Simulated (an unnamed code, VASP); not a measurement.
# Two plane-wave programs on TiO2

The input INCAR:

```
PREC = Accurate ; ENCUT = 600
EDIFF = 1E-7 ; ISMEAR = 0
SIGMA = 0.02 ; LREAL = False
LASPH = True ; NELM = 150
ALGO = Normal ; ISIF = 3
LWAVE = False ; LCHARG = False
LMAXMIX = 4 ; LDAU = True
LDAUTYPE = 2 ; LDAUL = 2 -1
LDAUU = 4 0 ; LDAUJ = 0 0
LDAUPRINT = 1 ; GGA = PE
IBRION = 2 ; NSW = 100
EDIFFG = -0.005
```

File KPOINTS:

```
Automatic mesh
0
Gamma
  6 6 10
```

The input POSCAR:

```
TiO2
1.0
    4.5998373239      0.0000000000      0.0000000000
    0.0000000000      4.5998373239      0.0000000000
    0.0000000000      0.0000000000      2.9592135600
Ti O
2 4
Direct
    0.5000000000      0.5000000000      0.0000000000
    0.0000000000      0.0000000000      0.5000000000
    0.6956786800      0.6956786800      0.5000000000
    0.8043213200      0.1956786800      0.0000000000
    0.1956786800      0.8043213200      0.0000000000
    0.3043213200      0.3043213200      0.5000000000
```

Input for the unnamed code:

```yaml
crystal:
  lattice:
    - [4.5998373239, 0.0, 0.0]
    - [0.0, 4.5998373239, 0.0]
    - [0.0, 0.0, 2.95921356]
  atoms:
    - { symbol: Ti, position: [0.5, 0.5, 0.0] }
    - { symbol: Ti, position: [0.0, 0.0, 0.5] }
    - { symbol: O, position: [0.69567868, 0.69567868, 0.5] }
    - { symbol: O, position: [0.80432132, 0.19567868, 0.0] }
    - { symbol: O, position: [0.19567868, 0.80432132, 0.0] }
    - { symbol: O, position: [0.30432132, 0.30432132, 0.5] }
basis:
  ecutwfc: 420
kpoints:
  mp_grid: { grid: [6, 6, 10] }
hamiltonian:
  xc: pbe
  hubbard: { sites: [{ species: Ti, l: d, u_eff: 4.0 }] }
scf:
  occupations: { method: gaussian, width: 0.02 }
output:
  forces: true
  stress: true
  eigenvalues: true
relax:
  adjacent_minimum: "off"
  f_tol: 0.005
  max_steps: 80
  cell: { stress_tol: 0.05 }
```

The cell is a database's computed one.

Alike in both runs: task relaxation of cell and atoms; functional PBE; k mesh 6 × 6 × 10; occupations gaussian, width 0.02 eV; no spin polarisation; Hubbard terms Ti d U = 4.0 eV.

|  | VASP | unnamed code |
| --- | --- | --- |
| version | VASP 6.6.1 | unnamed code |
| potentials or method | VASP PAW PBE potentials, release 64 (Ti_sv, O) | scalar-relativistic, plane waves, PAW |
| plane-wave cutoff (eV) | 600 | 420 |
| valence electrons in the cell | 48 | 48 |

```tsv
	VASP	unnamed code	unnamed code less VASP
gap on the k mesh at the Fermi level, each at its own relaxed structure (eV)	2.24	2.26	+0.018
relaxed volume (Å³/atom)	10.96	10.79	-0.176
relaxed cell length with the largest relative difference (Å)	4.668	4.640	-0.0272
energy change over the relaxation (meV/atom)	-20	-9	+10.5
```

The programs project onto different local orbitals, so the same U acts differently.

A k mesh can miss the band edges.

Run times:

- unnamed code: 20 s of wall time on 4 threads of an Arm Neoverse V1, started by `dft run input.yaml --threads 4 --pin off --max-ram 10240MiB --backend cpu --events-out ev --progress --plain --runs-dir out`.

Each run was timed once on a shared host, so it is rough. The unnamed code's time covers its whole relaxation, of 8 steps. The unnamed code was a development build.
